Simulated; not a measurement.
# BeSe (F-43m): reference runs

How does BeSe come out in PBEsol? The cell is run as given.

Everything below comes from runs of the program. Logs are shortened: lines on timing, memory, paths and dates and some standing lists are left out, and cuts for length are marked.

**1. The structure**

The structure is cubic, space group F-43m (No. 216). The conventional cell has a = 5.070 Å, b = 5.070 Å, c = 5.070 Å, α = 90.00°, β = 90.00°, γ = 90.00°. Around Se (site symmetry -43m) lie 4 Be at 2.20 Å. Be (site symmetry -43m) is surrounded by 4 Se at 2.20 Å.

**2. Single point, PBEsol**

File input.yaml:

```yaml
crystal:
  lattice:
    - [0.0, 2.535, 2.535]
    - [2.535, 0.0, 2.535]
    - [2.535, 2.535, 0.0]
  atoms:
    - { symbol: Se, position: [0.75, 0.75, 0.75] }
    - { symbol: Be, position: [0.0, 0.0, 0.0] }
kpoints:
  mp_grid: { grid: [9, 9, 9] }
scf:
  occupations: { method: fermi_dirac, width: 0.05 }
hamiltonian:
  xc: pbesol
  pseudopotentials: { kind: all_electron, lapw: { basis_error: 0.001 } }
output:
  forces: true
  stress: true
  eigenvalues: true
  populations: true
```

Potentials or basis: all-electron LAPW, scalar-relativistic.

Command:

```
$ dft run input.yaml --threads 1 --pin off --max-ram 3072MiB --backend cpu --events-out ev --progress --plain --runs-dir out
```

Standard output:

```text
Warning: RAYON_NUM_THREADS=1 ignored (pool sized by the plan → 1); use --threads N
Se: projections on atomic orbitals take those of the free atom 1s2 2s2 2p6 3s2 3p6 3d10 4s2 4p4, of charge +0.00 (hamiltonian.pseudopotentials.projection_atoms)
Be: projections on atomic orbitals take those of the free atom 1s2 2s2, of charge +0.00 (hamiltonian.pseudopotentials.projection_atoms)
LAPW: plane waves up to 8.236 Å⁻¹, error target 1.0e-3 eV per atom; small_component_spin mean_spin; Be in spheres of 0.906 Å, 4 of its electrons in bands, Dirac shells []; Se in spheres of 1.290 Å, 24 of its electrons in bands, Dirac shells [] (how accurate: hamiltonian.pseudopotentials.lapw.basis_error, Limitations)
Engine: dft, x86_64-unknown-linux-gnu
Pseudopotentials: kind: all_electron
Pseudopotential: Se, LAPW, valence charge 24, lapw/all_electron/scalar/gaussian/Se, Koelling and Harmon's equation, gaussian nucleus
Pseudopotential: Be, LAPW, valence charge 4, lapw/all_electron/scalar/gaussian/Be, Koelling and Harmon's equation, gaussian nucleus
Functional definition: PBEsol
  exchange = pbesol_x
  correlation = pbesol_c
Crystal: 2 atoms, lattice volume = 32.581 Å³
Basis set: ecut = 258.4148571475001 eV, 331 PW (Γ), exchange–correlation at level 2
Bands: 18, of which v1, the nominal top of the filled ones, is band 14 counted from 1 (13 counted from 0)
Symmetry: 24 space group operations
Space group: F-43m (ITA 216), of the structure as read, at distance tolerance 3.2e-5 Å
k-points: 35 of 729 (time reversal used)
Non-local potential: Se, projectors of the file, none
Non-local potential: Be, projectors of the file, none
Initial density: superposition of atomic densities (chi_scale 0.1, normalization cell, long waves kept (reshape's long-wave potential 0.00 eV rms))
Initial wavefunctions: plane waves of lowest kinetic energy (no species holds an atomic orbital)
Functional: x = pbesol(κ = 0.804, μ = 0.12345679012345678), c = pbesol(β = 0.046)
iter 1 solved again at ethr=1.60e-3 eV; its pass at ethr=1.00e-1 eV (dr2=4.48e-1 eV) is discarded
SCF iter   1: F=—  HF=-66482.057129 eV  |F-HF|=—  |Δ(HF+E_count)|=         —  Δρ=3.40e-2  dr2=4.50e-1  ethr=1.60e-3  ⟨swp⟩=2.0  Hψ=4211  notcnv=0
preconditioner: auto → none  [insulator: Δε(μ)=2.698 eV  Ē_g=12.423 eV  σ=0.050 eV  W_gap=1.00  n_scr=14 (ndim 8)  ℏωp=18.4 eV  f_vac=0.000  D(μ)=0.00/eV (n_scr^D=0)  ε∞_Penn≈3.2]
SCF iter   2: F=—  HF=-66481.925280 eV  |F-HF|=—  |Δ(HF+E_count)|=   1.32e-1  Δρ=1.36e-2  dr2=6.81e-2  ethr=1.60e-3  ⟨swp⟩=2.3  Hψ=1906  notcnv=0
iter 3 solved again at ethr=8.71e-7 eV; its pass at ethr=2.43e-4 eV (dr2=2.44e-4 eV) is discarded
SCF iter   3: F=—  HF=-66481.908967 eV  |F-HF|=—  |Δ(HF+E_count)|=   1.63e-2  Δρ=9.44e-4  dr2=2.47e-4  ethr=8.71e-7  ⟨swp⟩=2.9  Hψ=3208  notcnv=0
SCF iter   4: F=—  HF=-66481.909131 eV  |F-HF|=—  |Δ(HF+E_count)|=         —  Δρ=1.81e-4  dr2=1.60e-5  ethr=8.71e-7  ⟨swp⟩=2.0  Hψ=1751  notcnv=0
the basis was enlarged: its passes take 933.1 KiB over the memory plan, 1 of 1 planned eigensolver slots
SCF iter   5: F=—  HF=-66481.909113 eV  |F-HF|=—  |Δ(HF+E_count)|=   1.72e-5  Δρ=3.50e-5  dr2=1.98e-7  ethr=5.73e-8  ⟨swp⟩=2.0  Hψ=1750  notcnv=0
SCF iter   6: F=-66481.909114 eV  HF=-66481.909114 eV  |F-HF|=2.77e-8  |Δ(HF+E_count)|=   1.76e-7  Δρ=8.09e-6  dr2=1.46e-8  ethr=7.06e-10  ⟨swp⟩=3.0  Hψ=1869  notcnv=0
SCF 1 converged in 6 iterations: F = -66481.909114 eV  dr2 = 1.46e-8
SCF converged after 6 iterations
Free energy (F): -66481.909114 eV
Harris-Foulkes:  -66481.909114 eV  (|F-HF|=2.77e-8)
Internal energy: -66481.909114 eV  (E = F + TS)
E sigma→0 (E₀):  -66481.909114 eV
Fermi energy:    9.261060 eV
--- Per-component energies (eV) ---
  E_band       = -1775.536416
  E_kinetic    = 68040.217044
  E_xc         = -2427.448274
  E_electrostatic = -132094.677884  (all electrons and nuclei)
  E_smearing   = -0.000000  (= −TS)
  E_closure    = 0.000000  (closes the sum)
  E_atoms      = -66472.489251  (free atoms, spherical and without spin; not in F)
  Σ components = -66481.909114   (vs F -66481.909114, Δ=0.00e0)
  Basis errors (estimates in eV, not in F): energy 5.0e-4 per atom: plane waves 4.6e-4 (2.7e-4 summed), levels above the bands 7.3e-77, relativity 2.7e-8, radial functions 4.0e-5, core shells 6.3e-11; eigenvalues (radial functions only) 1.9e-6; not estimated: angular momenta, meshes, grids; target (lapw.basis_error) 1.0e-3; muffin-tin radii Be 0.906 Å, Se 1.290 Å
--- Forces (eV/Å), atoms counted from 1 ---
  atom   1  Se     0.00000000    -0.00000000    -0.00000000
  atom   2  Be    -0.00000000     0.00000000     0.00000000
  max |Σ_I F_I| component: 6.01e-17 eV/Å
--- Stress (GPa, compression-positive) ---
        2.928559      -0.000000      -0.000000
       -0.000000       2.928559       0.000000
       -0.000000       0.000000       2.928559
  P = ⅓ Tr σ = 2.9286 GPa (29.286 kbar)
--- Band table (eV; the first three rows and the last of 35) ---
  k-point 0: bands = ["-198.6422", "-138.3080", "-138.3080", "-138.3080", "-90.7725", "-38.7569", "-38.7569", "-38.7569", "-38.7494", "-38.7494", "-6.0826", "8.0370", "8.0370", "8.0370", "12.5808", "13.0187", "13.0187", "13.0187"]
  k-point 1: bands = ["-198.6422", "-138.3080", "-138.3080", "-138.3080", "-90.7725", "-38.7568", "-38.7567", "-38.7567", "-38.7494", "-38.7494", "-5.9523", "6.8879", "7.8523", "7.8523", "12.6716", "13.3213", "13.3213", "14.1004"]
  k-point 2: bands = ["-198.6422", "-138.3080", "-138.3080", "-138.3080", "-90.7725", "-38.7565", "-38.7564", "-38.7564", "-38.7494", "-38.7494", "-5.5876", "4.9239", "7.4652", "7.4652", "12.6038", "13.8604", "13.8604", "16.1220"]
  k-point 34: bands = ["-198.6422", "-138.3080", "-138.3080", "-138.3080", "-90.7724", "-38.7562", "-38.7558", "-38.7548", "-38.7496", "-38.7489", "-4.1251", "3.2967", "4.0231", "4.8114", "13.7941", "14.7580", "15.4896", "17.2252"]
--- Löwdin populations: 2 sites ---
  site symbol       q [e]
     0     Se     35.0366
     1     Be      2.6283
  spilling = 0.008819 (of n_electrons = 38.000000)
```

Wall time 3.5 s (1 thread of Intel Xeon 6975P-C (Granite Rapids), shared host); peak memory 0.29 GiB.

Results:

| Quantity | Value |
| --- | --- |
| Free energy | -66481.9091 eV |
| Pressure | 2.9 GPa |
| Band gap on the k mesh | 2.47 eV, indirect (least direct gap 4.54 eV) |
| Loewdin charges | Se -1.04; Be +1.37 e |

Levels at points of the mesh, in eV from the valence-band top:
| k point | band 12 | band 13 | band 14 | band 15 | band 16 | band 17 |
| --- | --- | --- | --- | --- | --- | --- |
| (0.00, 0.00, 0.00) | 0.00 | 0.00 | 0.00 | 4.54 | 4.98 | 4.98 |

Caveat: the atomic charges don't sum to the cell's charge; an odd mesh through Γ misses points on the zone boundary, where band edges often lie.
